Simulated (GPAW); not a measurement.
# GeS (Cmcm) in GPAW: phonons with PBE

Aim: the phonons of GeS with PBE.

All numbers are computed with GPAW 26.7.0; they aren't measurements. Logs are shortened: lines on timing, memory, paths and dates and some standing lists are left out, and cuts for length are marked. The log counts tension as positive stress, the text compression.

## (1) Starting point

Symmetry: Cmcm, No. 63, orthorhombic system. Conventional cell: a = 3.868 Å, b = 11.058 Å, c = 3.862 Å, α = 90.00°, β = 90.00°, γ = 90.00°. Around Ge (site symmetry m2m) lie 1 S at 2.35 Å. S (site symmetry m2m) has 1 Ge at 2.35 Å as nearest neighbours.

Measurements of this composition are mostly on another form, of space group No. 62.

## (2) Phonons, PBE

Input file run.py:

```python
import json
import numpy as np
from ase import Atoms
from ase.constraints import FixSymmetry
from ase.filters import FrechetCellFilter
from ase.io import read, write
from ase.optimize import BFGS
from phonopy import Phonopy
from phonopy.structure.atoms import PhonopyAtoms
from gpaw import GPAW, PW

atoms = read('POSCAR')

calc = GPAW(mode=PW(600),
            xc='PBE',
            kpts={'size': (5, 5, 5), 'gamma': True},
            occupations={'name': 'fermi-dirac', 'width': 0.05},
            nbands=21,
            convergence={'density': 1e-06, 'eigenstates': 1e-09},
            maxiter=150,
            txt='gpaw.txt')
atoms.calc = calc
atoms.set_constraint(FixSymmetry(atoms))
BFGS(FrechetCellFilter(atoms), trajectory='relax.traj', logfile='-').run(fmax=0.005, steps=40)
atoms.set_constraint()
energy = atoms.get_potential_energy()
forces = atoms.get_forces()
stress = atoms.get_stress()
calc.write('gs.gpw')
write('result.traj', atoms)
print('Cell:', atoms.cell.cellpar().round(4))
print(atoms.get_scaled_positions().round(5))

def force_constants(scale):
    unit = PhonopyAtoms(symbols=atoms.get_chemical_symbols(), cell=atoms.cell[:] * scale**(1 / 3),
                        scaled_positions=atoms.get_scaled_positions())
    ph = Phonopy(unit, supercell_matrix=np.diag([1, 1, 1]), primitive_matrix=np.eye(3), symprec=1e-4)
    ph.generate_displacements(distance=0.01)
    forces = []
    for i, sc in enumerate(ph.supercells_with_displacements):
        a = Atoms(sc.symbols, cell=sc.cell, scaled_positions=sc.scaled_positions, pbc=True)
        c = GPAW(mode=PW(510),
                 xc='PBE',
                 kpts={'size': (5, 5, 5), 'gamma': True},
                 occupations={'name': 'fermi-dirac', 'width': 0.05},
                 nbands=21,
                 convergence={'density': 1e-06, 'eigenstates': 1e-09},
                 maxiter=150,
                 txt=f'disp-{scale:.3f}-{i:02d}.txt')
        a.calc = c
        f = a.get_forces()
        forces.append(f - f.mean(axis=0))
        print(f'displacement {i}: drift', f.mean(axis=0).round(5), flush=True)
    ph.forces = forces
    ph.produce_force_constants()
    ph.symmetrize_force_constants()
    return ph

qpoints = [[0.0, 0.0, 0.0]]
results = {}
for scale in [1.0]:
    ph = force_constants(scale)
    ph.run_qpoints(qpoints)
    nu = ph.qpoints.frequencies * 33.35641  # THz to cm^-1
    results[f'{scale:.3f}'] = nu.tolist()
    for qp, f in zip(qpoints, nu):
        print(scale, np.round(qp, 4), f.round(2))
json.dump(results, open('phonons.json', 'w'))
```

Input file POSCAR:

```
GeS
1.0
    1.9341189539     -5.5289978241      0.0000000000
    1.9341189539      5.5289978241      0.0000000000
    0.0000000000      0.0000000000      3.8617507100
Ge S
2 2
Direct
    0.1383001500      0.8616998500      0.2500000000
    0.8616998500      0.1383001500      0.7500000000
    0.3509032800      0.6490967200      0.2500000000
    0.6490967200      0.3509032800      0.7500000000
```

Potentials or basis: GPAW PAW data sets (gpaw-data 1.2.1), pw.

The run is started by

```
OMP_NUM_THREADS=1 python run.py
```

gpaw.txt:

```text
__  _  _
 | _ |_)|_||  |
 |__||  | ||/\| - 26.7.0

Input parameters:
  mode=PW(ecut=600.0),
  convergence={'density': 1e-06, 'eigenstates': 1e-09},
  kpts=MonkhorstPack(size=(5, 5, 5), gamma=True),
  maxiter=150,
  nbands=21,
  occupations=Occupations(name='fermi-dirac', width=0.05),
  xc=XC(name='PBE')

Diagonalizing LCAO Hamiltonian
Converting LCAO to pw mode

            Ge
         SS
       Ge

Atoms  # Å, Bohr magnetons
|   | symbol |        x |         y |        z |    initial magnetic moments |
|---|--------|----------|-----------|----------|-----------------------------|
| 0 |     Ge | 1.934119 |  3.999675 | 0.965438 | ( 0.0000,  0.0000,  0.0000) |
| 1 |     Ge | 1.934119 | -3.999675 | 2.896313 | ( 0.0000,  0.0000,  0.0000) |
| 2 |      S | 1.934119 |  1.648711 | 0.965438 | ( 0.0000,  0.0000,  0.0000) |
| 3 |      S | 1.934119 | -1.648711 | 2.896313 | ( 0.0000,  0.0000,  0.0000) |
[... 205 lines left out ...]
Gap: 0.886 eV
Transition (v -> c):
  (s=0, k=33, n=9, [0.40, 0.20, 0.00]) -> (s=0, k=36, n=10, [0.40, 0.40, 0.00])
Direct/indirect transitions are different
Direct gap: 1.313 eV
Transition at: (s=0, k=33, n=9, [0.40, 0.20, 0.00])

Stress tensor  # eV/Ang^3
|         x |         y |         z |
|-----------|-----------|-----------|
| -0.006009 |  0.000000 |  0.000000 |
|  0.000000 | -0.014821 |  0.000000 |
|  0.000000 |  0.000000 | -0.006037 |

Forces  # eV/Ang
|       x |        y |        z |
|---------|----------|----------|
| 0.00000 |  0.23079 | -0.00000 |  # Ge   0
| 0.00000 | -0.23079 |  0.00000 |  # Ge   1
| 0.00000 | -0.25607 | -0.00000 |  # S    2
| 0.00000 |  0.25607 |  0.00000 |  # S    3
[... 161 lines left out ...]
SCF iterations
|iter     | |      energy | eigst |  dens |
|---------|-|-------------|-------|-------|
|iter:   1| |  -18.140653 | -2.16 |       |
|iter:   2| |  -18.135409 | -4.63 | -1.87 |
|iter:   3| |  -18.121460 | -3.06 | -1.94 |
|iter:   4| |  -18.121437 | -5.31 | -2.99 |
|iter:   5| |  -18.121431c| -6.40 | -3.33 |
|iter:   6| |  -18.121431c| -7.62 | -4.00 |
|iter:   7| |  -18.121431c| -8.45 | -4.40 |
|iter:   8| |  -18.121431c| -9.58c| -4.94 |
|iter:   9| |  -18.121431c|-10.06c| -5.62 |
|iter:  10| |  -18.121431c|-10.61c| -6.34c|

Converged in 10 steps
Energy contributions relative to reference atoms: (reference = -135910.515500)

Energy contributions:
  Kinetic:          23.350625
  Coulomb:         -23.842703
  Zero:              0.201101
  External:          0.000000
  Xc:              -17.830447
  Entropy:          -0.000013
  Spinorbit:         0.000000
  ----------------------------
  Free energy:     -18.121437
  Extrapolated:    -18.121431
[... 28 lines left out ...]
Gap: 0.861 eV
Transition (v -> c):
  (s=0, k=33, n=9, [0.40, 0.20, 0.00]) -> (s=0, k=36, n=10, [0.40, 0.40, 0.00])
Direct/indirect transitions are different
Direct gap: 1.314 eV
Transition at: (s=0, k=33, n=9, [0.40, 0.20, 0.00])

Stress tensor  # eV/Ang^3
|         x |         y |         z |
|-----------|-----------|-----------|
| -0.004992 |  0.000000 |  0.000000 |
|  0.000000 | -0.010825 | -0.000000 |
|  0.000000 | -0.000000 | -0.005105 |

Forces  # eV/Ang
|       x |        y |        z |
|---------|----------|----------|
| 0.00000 |  0.16173 |  0.00000 |  # Ge   0
| 0.00000 | -0.16173 | -0.00000 |  # Ge   1
| 0.00000 | -0.18698 |  0.00000 |  # S    2
| 0.00000 |  0.18698 | -0.00000 |  # S    3
[... 218 lines left out ...]
Gap: 0.789 eV
Transition (v -> c):
  (s=0, k=13, n=9, [0.20, 0.20, 0.00]) -> (s=0, k=36, n=10, [0.40, 0.40, 0.00])
Direct/indirect transitions are different
Direct gap: 1.290 eV
Transition at: (s=0, k=16, n=9, [0.40, -0.40, -0.40])

Stress tensor  # eV/Ang^3
|         x |         y |         z |
|-----------|-----------|-----------|
| -0.002052 |  0.000000 |  0.000000 |
|  0.000000 | -0.000730 | -0.000000 |
|  0.000000 | -0.000000 | -0.002420 |

Forces  # eV/Ang
|        x |        y |        z |
|----------|----------|----------|
|  0.00000 | -0.01188 |  0.00000 |  # Ge   0
| -0.00000 |  0.01188 | -0.00000 |  # Ge   1
| -0.00000 | -0.01437 |  0.00000 |  # S    2
|  0.00000 |  0.01437 | -0.00000 |  # S    3

Interpolating wave functions to new cell

            Ge
         SS
       Ge
[... 210 lines left out ...]
Gap: 0.785 eV
Transition (v -> c):
  (s=0, k=13, n=9, [0.20, 0.20, 0.00]) -> (s=0, k=36, n=10, [0.40, 0.40, 0.00])
Direct/indirect transitions are different
Direct gap: 1.285 eV
Transition at: (s=0, k=20, n=9, [0.40, -0.40, 0.40])

Stress tensor  # eV/Ang^3
|         x |         y |         z |
|-----------|-----------|-----------|
| -0.001675 |  0.000000 |  0.000000 |
|  0.000000 |  0.000011 | -0.000000 |
|  0.000000 | -0.000000 | -0.002061 |

Forces  # eV/Ang
|       x |        y |        z |
|---------|----------|----------|
| 0.00000 | -0.02456 | -0.00000 |  # Ge   0
| 0.00000 |  0.02456 |  0.00000 |  # Ge   1
| 0.00000 | -0.00167 | -0.00000 |  # S    2
| 0.00000 |  0.00167 |  0.00000 |  # S    3
[... 216 lines left out ...]
Gap: 0.787 eV
Transition (v -> c):
  (s=0, k=13, n=9, [0.20, 0.20, 0.00]) -> (s=0, k=36, n=10, [0.40, 0.40, 0.00])
Direct/indirect transitions are different
Direct gap: 1.282 eV
Transition at: (s=0, k=20, n=9, [0.40, -0.40, 0.40])

Stress tensor  # eV/Ang^3
|         x |         y |         z |
|-----------|-----------|-----------|
| -0.001081 |  0.000000 |  0.000000 |
|  0.000000 |  0.000632 | -0.000000 |
|  0.000000 | -0.000000 | -0.001475 |

Forces  # eV/Ang
|       x |        y |        z |
|---------|----------|----------|
| 0.00000 | -0.03515 |  0.00000 |  # Ge   0
| 0.00000 |  0.03515 | -0.00000 |  # Ge   1
| 0.00000 |  0.00928 | -0.00000 |  # S    2
| 0.00000 | -0.00928 |  0.00000 |  # S    3
[... 31 lines left out ...]
BZ-sampling:
  Number of BZ points: 125
  Number of IBZ points: 39

  Monkhorst-Pack size: [5, 5, 5]
  Monkhorst-Pack shift: [0, 0, 0]

K-points  # in reciprocal-cell c
[... cut ...]
32.0
    valence: 4
    core:    28
    charge:  0.0  # [|e|]
    compensation charges:
      type: gauss
      rc: 0.32  # [Å]
      lmax: 2
    cutoffs:
      filter: 1.77  # [Å]
      core: 3.42  # [Å]
    projectors
    | kind |    occ | energy [eV] | rcut [Å] |
    |------|--------|-------------|----------|
    |   4s |  2.000 |     -11.726 |    1.005 |
    |   4p |  2.000 |      -3.896 |    1.005 |
    |    s |        |      15.485 |    1.005 |
    |    p |        |      23.315 |    1.005 |
    |    d |        |       0.000 |    1.005 |
[... 117 lines left out ...]
Gap: 0.825 eV
Transition (v -> c):
  (s=0, k=20, n=9, [0.40, -0.40, 0.40]) -> (s=0, k=36, n=10, [0.40, 0.40, 0.00])
Direct/indirect transitions are different
Direct gap: 1.262 eV
Transition at: (s=0, k=16, n=9, [0.40, -0.40, -0.40])

Stress tensor  # eV/Ang^3
|        x |        y |        z |
|----------|----------|----------|
| 0.000227 | 0.000000 | 0.000000 |
| 0.000000 | 0.000183 | 0.000000 |
| 0.000000 | 0.000000 | 0.000251 |

Forces  # eV/Ang
|       x |        y |        z |
|---------|----------|----------|
| 0.00000 | -0.00859 |  0.00000 |  # Ge   0
| 0.00000 |  0.00859 | -0.00000 |  # Ge   1
| 0.00000 |  0.00962 |  0.00000 |  # S    2
| 0.00000 | -0.00962 | -0.00000 |  # S    3
[... 161 lines left out ...]
SCF iterations
|iter     | |      energy | eigst |  dens |
|---------|-|-------------|-------|-------|
|iter:   1| |  -18.132050 | -2.90 |       |
|iter:   2| |  -18.131084 | -5.38 | -2.22 |
|iter:   3| |  -18.128529c| -3.82 | -2.29 |
|iter:   4| |  -18.128518c| -5.98 | -3.28 |
|iter:   5| |  -18.128515c| -6.91 | -3.61 |
|iter:   6| |  -18.128515c| -8.23 | -4.33 |
|iter:   7| |  -18.128515c| -9.11c| -4.76 |
|iter:   8| |  -18.128515c| -9.34c| -5.27 |
|iter:   9| |  -18.128515c|-10.03c| -5.98 |
|iter:  10| |  -18.128515c|-10.60c| -6.63c|

Converged in 10 steps
Energy contributions relative to reference atoms: (reference = -135910.515500)

Energy contributions:
  Kinetic:          20.589849
  Coulomb:         -21.677781
  Zero:              0.205004
  External:          0.000000
  Xc:              -17.245578
  Entropy:          -0.000018
  Spinorbit:         0.000000
  ----------------------------
  Free energy:     -18.128524
  Extrapolated:    -18.128515
[... 28 lines left out ...]
Gap: 0.824 eV
Transition (v -> c):
  (s=0, k=16, n=9, [0.40, -0.40, -0.40]) -> (s=0, k=36, n=10, [0.40, 0.40, 0.00])
Direct/indirect transitions are different
Direct gap: 1.263 eV
Transition at: (s=0, k=20, n=9, [0.40, -0.40, 0.40])

Stress tensor  # eV/Ang^3
|        x |         y |         z |
|----------|-----------|-----------|
| 0.000196 |  0.000000 |  0.000000 |
| 0.000000 |  0.000280 | -0.000000 |
| 0.000000 | -0.000000 |  0.000272 |

Forces  # eV/Ang
|       x |        y |        z |
|---------|----------|----------|
| 0.00000 | -0.00815 | -0.00000 |  # Ge   0
| 0.00000 |  0.00815 |  0.00000 |  # Ge   1
| 0.00000 |  0.00665 | -0.00000 |  # S    2
| 0.00000 | -0.00665 |  0.00000 |  # S    3
[... 161 lines left out ...]
SCF iterations
|iter     | |      energy | eigst |  dens |
|---------|-|-------------|-------|-------|
|iter:   1| |  -18.130769 | -3.15 |       |
|iter:   2| |  -18.130156 | -5.60 | -2.32 |
|iter:   3| |  -18.128552c| -4.04 | -2.39 |
|iter:   4| |  -18.128547c| -6.23 | -3.40 |
|iter:   5| |  -18.128545c| -7.17 | -3.72 |
|iter:   6| |  -18.128545c| -8.56 | -4.51 |
|iter:   7| |  -18.128545c| -9.51c| -5.00 |
|iter:   8| |  -18.128545c|-10.19c| -5.81 |
|iter:   9| |  -18.128545c|-10.78c| -6.21c|

Converged in 9 steps
Energy contributions relative to reference atoms: (reference = -135910.515500)

Energy contributions:
  Kinetic:          20.643686
  Coulomb:         -21.724547
  Zero:              0.204906
  External:          0.000000
  Xc:              -17.252582
  Entropy:          -0.000018
  Spinorbit:         0.000000
  ----------------------------
  Free energy:     -18.128554
  Extrapolated:    -18.128545
[... 28 lines left out ...]
Gap: 0.824 eV
Transition (v -> c):
  (s=0, k=20, n=9, [0.40, -0.40, 0.40]) -> (s=0, k=36, n=10, [0.40, 0.40, 0.00])
Direct/indirect transitions are different
Direct gap: 1.263 eV
Transition at: (s=0, k=16, n=9, [0.40, -0.40, -0.40])

Stress tensor  # eV/Ang^3
|        x |        y |        z |
|----------|----------|----------|
| 0.000050 | 0.000000 | 0.000000 |
| 0.000000 | 0.000167 | 0.000000 |
| 0.000000 | 0.000000 | 0.000177 |

Forces  # eV/Ang
|       x |        y |        z |
|---------|----------|----------|
| 0.00000 | -0.00396 |  0.00000 |  # Ge   0
| 0.00000 |  0.00396 | -0.00000 |  # Ge   1
| 0.00000 |  0.00219 |  0.00000 |  # S    2
| 0.00000 | -0.00219 | -0.00000 |  # S    3

# Writing to gs.gpw (mode='')
```

Wall time 15 min (1 thread of AMD EPYC 7R43 (Zen 3), shared host); peak memory 0.46 GiB.

What came out:

```
Free energy                                             : -18.1286 eV
Relaxed volume                                          : 21.05 Å³/atom
Relaxed cell                                            : a = 5.912 Å, b = 5.912 Å, c = 3.884 Å, α = 90.00°, β = 90.00°, γ = 141.66°
Space group after relaxing (to 0.05 Å)                  : Cmcm (No. 63)
Pressure after relaxing                                 : 0.0 GPa
Largest force after relaxing                            : 0.004 eV/Å
Band gap on the k mesh                                  : 0.82 eV, indirect (least direct gap 1.26 eV)
Highest phonon frequency at Γ, LO-TO splitting left out : 290 cm⁻¹
Most unstable mode                                      : 139i cm⁻¹
```

Forces on the atoms (eV/Å):
```
Ge   0.000 -0.004  0.000
Ge   0.000  0.004  0.000
S    0.000  0.002  0.000
S    0.000 -0.002  0.000
```

Final structure:
```yaml
crystal:
  lattice:
    - [1.94121, -5.58417, 0.00000]
    - [1.94121, 5.58417, 0.00000]
    - [0.00000, 0.00000, 3.88443]
  atoms:
    - { symbol: Ge, position: [0.13892, 0.86108, 0.25000] }
    - { symbol: Ge, position: [0.86108, 0.13892, 0.75000] }
    - { symbol: S, position: [0.35248, 0.64752, 0.25000] }
    - { symbol: S, position: [0.64752, 0.35248, 0.75000] }
```

Levels at points of the mesh, in eV from the valence-band top:
```tsv
k point	band 7	band 8	band 9	band 10	band 11	band 12	band 13	band 14
(0.00, 0.00, 0.00)	-3.55	-2.21	-1.78	-0.51	3.82	4.51	4.92	5.06
```

Phonon frequencies in cm⁻¹ (negative: imaginary):
```csv
q point,frequencies
"(0.000, 0.000, 0.000)",-139 -129 -39 -20 0 0 0 98 171 172 278 290
```

Caveat: the cutoff is short for stress and forces, so pressures can be off by a GPa or more; some modes are imaginary; the LO-TO splitting is left out; an odd mesh through Γ misses points on the zone boundary, where band edges often lie; the program warned that so skewed a cell can give wrong results.
